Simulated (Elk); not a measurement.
Runs of Elk 11.2.3 (patched build) on MgO. Symmetry: Fm-3m, No. 225, cubic system. Conventional cell: a = 4.194 Å, b = 4.194 Å, c = 4.194 Å, α = 90.00°, β = 90.00°, γ = 90.00°. Around Mg (site symmetry m-3m) lie 6 O at 2.10 Å. Around O (site symmetry m-3m) lie 6 Mg at 2.10 Å. The cell is a database's computed one.

```csv
task,level,potentials or basis,tasks,muffin-tin radii,gmaxvr,lmaxapw,epspot,rgkmax,gap on the mesh (eV),V0 of scaled cells (Å³/atom),B0 (GPa)
single point,PBE,APW+lo,[0],"O 1.66, Mg 2.03 bohr",14,9,1e-06,8,4.87,-,-
equation of state,PBEsol,APW+lo converged,-,"Mg 2.03, O 1.66 bohr",20,10,1e-06,10,-,(c),157
equation of state,LDA,APW+lo converged,-,"O 1.66, Mg 2.03 bohr",20,10,1e-06,10,-,9.01,172
single point,PBEsol,APW+lo converged,"[0, 33, 43, 53]","Mg 2.03, O 1.66 bohr",20,10,1e-06,10,(a),-,-
equation of state,PBE,APW+lo converged,-,"O 1.66, Mg 2.03 bohr",20,10,1e-06,10,-,9.62,149
single point,PBE,APW+lo converged,"[0, 33, 43, 53]","O 1.66, Mg 2.03 bohr",20,10,1e-06,10,4.86,-,-
band structure,PBEsol,APW+lo,"[0, 21]","Mg 2.03, O 1.66 bohr",14,9,1e-06,8,4.77,-,-
band structure,TB-mBJ,APW+lo,"[0, 21]","Mg 2.03, O 1.66 bohr",14,9,-,8,(d),-,-
band structure,LDA,APW+lo,"[0, 21]","Mg 2.03, O 1.66 bohr",14,9,1e-06,8,(b),-,-
```

Alike in all rows: no spin polarisation; cell as given; k mesh 11 × 11 × 11; smearing fermi-dirac 0.05 eV.

Problem. Estimate the missing entries.

Solution. (a) 4.76; (b) 4.78; (c) 9.36; (d) 7.16.

Caveats: an odd mesh through Γ misses points on the zone boundary, where band edges often lie (some runs); this is a model potential without an energy functional, so only levels have meaning (some runs).

Not every run made on this cell is shown here.

Wall times with 2 atoms in the input: LDA band structure, 5.4 s; PBEsol band structure, 6.2 s; TB-mBJ band structure, 25 s; PBE single point (3 runs), 6.7 s to 3 min each; PBEsol single point (2 runs), 25 s to 2.8 min each; LDA equation of state, 2.3 min. They ran on 4 threads of Arm Neoverse V1 or Arm Neoverse V2. Launch command: `OMP_NUM_THREADS=4 elk`. This isn't a like-for-like benchmark. The hosts were shared with other jobs, which can slow a run.
